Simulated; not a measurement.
SO₃ — 17O NMR of the central transition

Cell: a COD entry, ions relaxed with PBE at fixed cell.

Space group P2_1/c (No. 14); a = 6.2000, b = 4.0600, c = 9.3100 Å, β = 109.83°.

| site | Wyckoff | site symmetry | x | y | z |
| --- | --- | --- | --- | --- | --- |
| S | 4e | 1 | 0.1794 | 0.0343 | 0.2932 |
| O5 | 4e | 1 | 0.0035 | 0.2843 | 0.1675 |
| O9 | 4e | 1 | 0.2852 | 0.2029 | 0.4333 |
| O13 | 4e | 1 | 0.2944 | 0.8654 | 0.2066 |

One atom of each set is listed.

Computed with an electronic-structure code: DFT, PBE, plane waves and PAW, scalar-relativistic, 420 eV cutoff, Γ-centred 4×5×3 k-points, Fermi–Dirac smearing 0.02 eV.

17O has I = 5/2 and Q = -25.58 mb (Pyykkö 2018); at 7.05 T its Larmor frequency is ν₀ = 40.7 MHz. Only the quadrupole interaction is simulated: positions count from each site's isotropic chemical shift, and shift anisotropy, dipolar and J coupling are left out.

(1) Simulate the second-order pattern (static powder, Gaussian broadening 5 kHz) of site O5 (2 S at 1.65 Å, angle 124°).

Answers

(1) The calculation gives C_Q = -10.5 MHz and η = 0.70, so ν_Q = 1.58 MHz and the centre of gravity lies at -468 ppm (-19.0 kHz).

offset (kHz), height and a bar:
```
   -100.5          0 
    -93.8         13 ####
    -87.1         35 ###########
    -80.3         38 ###########
    -73.6         40 ############
    -66.8         42 #############
    -60.1         44 #############
    -53.4         48 ##############
    -46.6         51 ###############
    -39.9         56 #################
    -33.1         62 ###################
    -26.4         72 ######################
    -19.7         93 ############################
    -12.9         98 #############################
     -6.2         84 #########################
      0.5         83 #########################
      7.3         84 #########################
     14.0        100 ##############################
     20.8         54 ################
     27.5         39 ############
     34.2         35 ###########
     41.0         32 ##########
     47.7         11 ###
     54.5          0
```

At O5 V_zz runs parallel to the line that joins its two neighbours (within 2°).

The relaxation (7 steps) took 2.4 min of wall time (2.4 min of CPU time) and 0.57 GiB at its peak, on 1 thread of Arm Neoverse V1 (aarch64; 8 cores open to the job, memory cap 3.0 GiB, no GPU), a shared host with a load of 0.5 a core.
